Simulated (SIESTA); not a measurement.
Runs of SIESTA 5.4.2 on LaP. Symmetry: Fm-3m, No. 225, cubic system. The conventional cell has a = 6.025 Å, b = 6.025 Å, c = 6.025 Å, α = 90.00°, β = 90.00°, γ = 90.00°. Around La (site symmetry m-3m) lie 6 P at 3.01 Å. Around P (site symmetry m-3m) lie 6 La at 3.01 Å. 

```csv
task,level,potentials or basis,gap on the mesh (eV),pressure (GPa),V0 of scaled cells (Å³/atom),B0 (GPa)
single point,PBEsol,"PseudoDojo 0.4 standard (PBEsol files), DZP (energy shift 0.003 Ry; two zetas on semicore shells)",none,(b),-,-
band structure,LDA,"PseudoDojo 0.4 standard (PBE and LDA files), DZP (energy shift 0.003 Ry; two zetas on semicore shells)",none,-1.9,-,-
band structure,BLYP,"PseudoDojo 0.4 standard (PBE files), DZP (energy shift 0.003 Ry; two zetas on semicore shells)",none,(a),-,-
equation of state,PBEsol,"PseudoDojo 0.4 standard (PBEsol files), DZP (energy shift 0.003 Ry; two zetas on semicore shells)",-,-,27.18,77
equation of state,LDA,"PseudoDojo 0.4 standard (PBE and LDA files), DZP (energy shift 0.003 Ry; two zetas on semicore shells)",-,-,26.69,80
```

Alike in all rows: no spin polarisation; cell as given; k mesh 8 × 8 × 8; smearing fermi-dirac 0.05 eV; grid cutoff 800 Ry; energy shift 0.003 Ry.

Estimate the missing entries.

(a) 6.2; (b) -0.5.

Caveats: the basis of atomic orbitals isn't converged, which shifts pressures, moduli and gaps; the potentials were made for another functional, which shifts forces and pressure (some runs).

A k mesh can miss the band edges, and the runs leave out spin-orbit coupling on La.

A gap of «none» marks a metal or a gap under the smearing width.

Not every run made on this cell is shown here.

Wall time of the runs with 2 atoms in the input: LDA band structure, 52 s; PBEsol single point, 57 s; BLYP band structure, 94 s; LDA equation of state, 4.8 min; PBEsol equation of state, 6.7 min. They ran on one thread of various AMD EPYC, Arm Neoverse and Intel Xeon processors. The times give a sense of scale, and aren't a controlled comparison. The hosts were shared with other jobs, which can slow a run.
